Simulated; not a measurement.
**Bi: the effect of functional**

The system is Bi.

```
Bi
1.0
     3.17227    0.00000    0.00000
     0.00000    3.15588    0.00000
    -0.07881    0.00000    6.31234
Bi
2
Direct
  0.54425 0.00000 0.74958
  0.45575 0.00000 0.25042
```

This isn't the form of Bi at room conditions, which is rhombohedral.

The cell isn't the ideal one: volume scaled by 0.94.

Alike in all runs:

```yaml
Program: an electronic-structure code
Task: single point
Potentials_or_basis: all-electron LAPW, scalar-relativistic
Cutoff: 199 eV (chosen from the basis error)
Basis_error_allowed: 0.001 eV/atom
k_mesh: 8 × 8 × 4
Occupations: fermi-dirac, width 0.05 eV
Spin: no spin polarisation
```

| functional | pressure (GPa) | largest force (eV/Å) |
| --- | --- | --- |
| LDA | 1.8 | 0.01 |
| PBEsol | ? | ? |
| r2SCAN | 5.2 | 0.02 |

**Question.** What does the run with functional PBEsol give?

**Answer.** Pressure 3.3 GPa; largest force 0.02 eV/Å.

Runs at the PBE level aren't shown here.

Wall times with 2 atoms in the input: LDA single point, 21 s; PBEsol single point, 21 s; r2SCAN single point, 25 s. They ran on one thread of Intel Xeon Platinum 8488C (Sapphire Rapids). Each time covers all that its run computed. The hosts were shared, so the times are rough. The program was a development build.
